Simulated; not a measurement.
**EuS (rocksalt): a single-point run**

The task is a single-point run on EuS (rocksalt). The structure is shown as the input types it.

Computed with an electronic-structure code (DFT r2SCAN, scalar-relativistic, plane waves, PAW, unless a step's input says otherwise).

2 further runs of the same task are left out: 1 that didn't finish, 1 set aside as unsound or not needed.

**What was measured.**

“Crystal-field mediated electronic transitions of EuS up to 35 GPa”, 2022, pmc:8786971 reports, for a powder of EuS at 300 K: band gap 1.72 eV (direct).

The runs below are set against these values where they give the same quantity.

### 1 The starting structure

The structure is cubic, space group Fm-3m (No. 225). Conventional cell: a = 3.108 Å, b = 3.108 Å, c = 3.108 Å, α = 90.00°, β = 90.00°, γ = 90.00°. Around Eu (site symmetry m-3m) lie 6 S at 1.55 Å. Around S (site symmetry m-3m) lie 6 Eu at 1.55 Å.

As a file:

```cif
data_structure
_symmetry_space_group_name_H-M 'Fm-3m'
_symmetry_Int_Tables_number 225
_cell_length_a 3.1080
_cell_length_b 3.1080
_cell_length_c 3.1080
_cell_angle_alpha 90.000
_cell_angle_beta 90.000
_cell_angle_gamma 90.000
_cell_volume 30.02
loop_
_atom_site_label
_atom_site_type_symbol
_atom_site_symmetry_multiplicity
_atom_site_Wyckoff_symbol
_atom_site_fract_x
_atom_site_fract_y
_atom_site_fract_z
_atom_site_occupancy
Eu1 Eu 4 b 0.50000 0.00000 0.00000 1
S1 S 4 a 0.00000 0.00000 0.00000 1
```

### 2 The run

input.yaml reads:

```yaml
crystal:
  lattice:
    - [0.0, 1.55402158, 1.55402158]
    - [1.55402158, 0.0, 1.55402158]
    - [1.55402158, 1.55402158, 0.0]
  atoms:
    - { symbol: Eu, position: [0.5, 0.5, 0.5], spin: 7.0 }
    - { symbol: S, position: [0.0, 0.0, 0.0] }
basis:
  ecutwfc: 500
  ecutrho_ratio: 4
kpoints:
  mp_grid: { grid: [10, 10, 10] }
hamiltonian:
  xc: r2scan
scf:
  occupations: { method: gaussian, width: 0.05 }
  max_iter: 60
output:
  forces: true
  stress: true
magnetization:
  spin_polarized: true
```

Started as:

```sh
$ dft run input.yaml --threads 2 --pin off --max-ram 2662MiB --backend cpu --events-out ev --progress --plain --runs-dir out
```

**Question.** How will this run end, and is anything wrong with its input?

The program finished normally, with warnings (stability check not made). It gives a pressure of 4115 GPa, which is large; a structure far from rest gives such values too, whatever the setting.

Lengths in ångström are taken as bohr, or scaled as if they were, so every distance is 0.53 of its value. The shortest distance in the input is 1.55 Å, between atoms 1 (Eu) and 2 (S).

Fix: give the lengths in the unit that the input reads.

Of two timed runs behind this (inputs of 2 atoms), the shorter needed 5.7 s of wall time and the longer 12 s, on 2 threads of Arm Neoverse V2. For example: r2SCAN single point, 12 s. The hosts were shared, and the program was a development build.
